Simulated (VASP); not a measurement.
**PtS: equation of state with PBE**

Crystal: PtS.

```xyz
4
Lattice="3.4945 0.0000 0.0000 0.0000 3.4945 0.0000 0.0000 0.0000 6.1163" Properties=species:S:1:pos:R:3 pbc="T T T"
Pt    0.0000    1.7472    0.0000
Pt    1.7472    0.0000    3.0581
S     0.0000    0.0000    1.5291
S     0.0000    0.0000    4.5872
```

The cell comes from a database or a generator and needn't be the stable form of this composition.

```json
{
  "Program": "VASP 6.6.1",
  "Task": "equation of state",
  "Functional": "PBE",
  "Potentials or basis": "VASP PAW PBE potentials, release 64 (Pt, S)",
  "Cutoff": "520 eV",
  "k mesh": "8 × 8 × 5",
  "Occupations": "fermi-dirac, width 0.05 eV",
  "Spin": "no spin polarisation",
  "Further INCAR settings": "ALGO = Normal; EDIFF = 1e-07; NBANDS = 24"
}
```

```
Equilibrium volume                        : 18.97 Å³/atom
Bulk modulus at fixed shape and positions : 140 GPa
Pressure derivative of the bulk modulus   : 5.1
```

Energy against volume, from the lowest point:
```csv
volume (Å³/atom),energy (meV/atom)
17.552,54.41
17.925,28.28
18.298,11.16
18.672,2.04
19.045,0.00
19.419,4.24
19.792,14.04
```

All runs of the series together: 7 min on 1 thread of Intel(R) Xeon(R) Platinum 8488C (Sapphire Rapids) (shared host).

Caveat: the cell was scaled at fixed shape and fractional positions, which overstates the stiffness of a crystal with free parameters, most of all of layers and chains. The run has no spin-orbit coupling, so splittings on Pt are missing.
